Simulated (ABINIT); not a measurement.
A calculation with ABINIT 10.8.3 (patched build) of LiMg (native input, structure from a POSCAR):

run.abi

```
# Pseudopotentials
pp_dirpath "./"
pseudos "Mg.GGA_PBE-JTH.xml, Li.GGA_PBE-JTH.xml"

# Structure
structure "poscar:POSCAR"
natom 2

# Plane-wave basis
ecut 19.0
pawecutdg 38.0

# k points
kptopt 1
ngkpt 8 8 8
nshiftk 1
shiftk 0.0 0.0 0.0

# Exchange and correlation
ixc 11

# Bands and occupations
nband 11
occopt 3
tsmear 0.05 eV

# SCF cycle
nstep 100
tolvrs 1.0e-9

# Output
iomode 3
prtwf 0
prtden 0
prteig 0
prtebands 0
enunit 2
```

The input POSCAR:

```
LiMg
1.0
    3.4153260000      0.0000000000      0.0000000000
    0.0000000000      3.4153260000      0.0000000000
    0.0000000000      0.0000000000      3.4153260000
Mg Li
1 1
Direct
    0.5000000000      0.5000000000      0.5000000000  Mg
    0.0000000000      0.0000000000      0.0000000000  Li
```

Potentials or basis: JTH PAW PBE v2.0.

Launch:

```sh
$ abinit run.abi > log 2>&1
```

The cell comes from a database or a generator and needn't be the stable form of this composition.

Problem. Write the same calculation in another form: ASE script, Cartesian positions.

Solution. As run:

The input run.py:

```python
import json, os
import numpy as np
from ase.units import GPa
from ase.calculators.abinit import Abinit, AbinitProfile
from ase.io import read

atoms = read('LiMg.xyz')

profile = AbinitProfile(command='abinit', pp_paths=[os.path.abspath('pseudos')])
params = dict(
    pps='pawxml', xc='PBE',
    ecut=517.0163,
    pawecutdg=1034.0327,
    kptopt=1,
    ngkpt=[8, 8, 8],
    nshiftk=1,
    shiftk=[0.0, 0.0, 0.0],
    ixc=11,
    nband=11,
    occopt=3,
    tsmear=0.05,
    nstep=100,
    tolvrs=1e-09,
    prtwf=0,
    prtden=0,
)

atoms.calc = Abinit(profile=profile, directory='run', **params)
energy = atoms.get_potential_energy()
forces = atoms.get_forces()
stress = atoms.get_stress()
print(f'energy {energy:.6f} eV')
print('forces (eV/A)')
print(np.round(forces, 5))
print('stress (GPa, Voigt, tension positive)', np.round(stress / GPa, 4))
json.dump(dict(energy=energy, forces=forces.tolist(), stress=stress.tolist(), cell=atoms.cell.tolist(), frac=atoms.get_scaled_positions(wrap=False).tolist()), open('results.json', 'w'))
```

Contents of LiMg.xyz:

```xyz
2
Lattice="3.4153260000 0.0000000000 0.0000000000 0.0000000000 3.4153260000 0.0000000000 0.0000000000 0.0000000000 3.4153260000" Properties=species:S:1:pos:R:3 pbc="T T T"
Mg     1.7076630000      1.7076630000      1.7076630000
Li     0.0000000000      0.0000000000      0.0000000000
```

Potentials or basis: JTH PAW PBE v2.0.

The run is started by

```bash
$ python run.py
```

Both were run:

|  | native input, structure from a POSCAR | ASE script, Cartesian positions |
| --- | --- | --- |
| Pressure | -0.1 GPa | -0.1 GPa |
| Band gap on the k mesh | none (metal or under the smearing width) | none (metal or under the smearing width) |
| Valence electrons inside the program's atomic spheres | Mg 8.21; Li 2.07 | Mg 8.21; Li 2.07 |

Keys that steer only the numerical path or the files written may differ.

Timing: two timed runs behind this (PBE single point; inputs of 2 atoms) needed 12 s of wall time each, on one thread of Arm Neoverse V1. The hosts were shared with other jobs, which can slow a run.
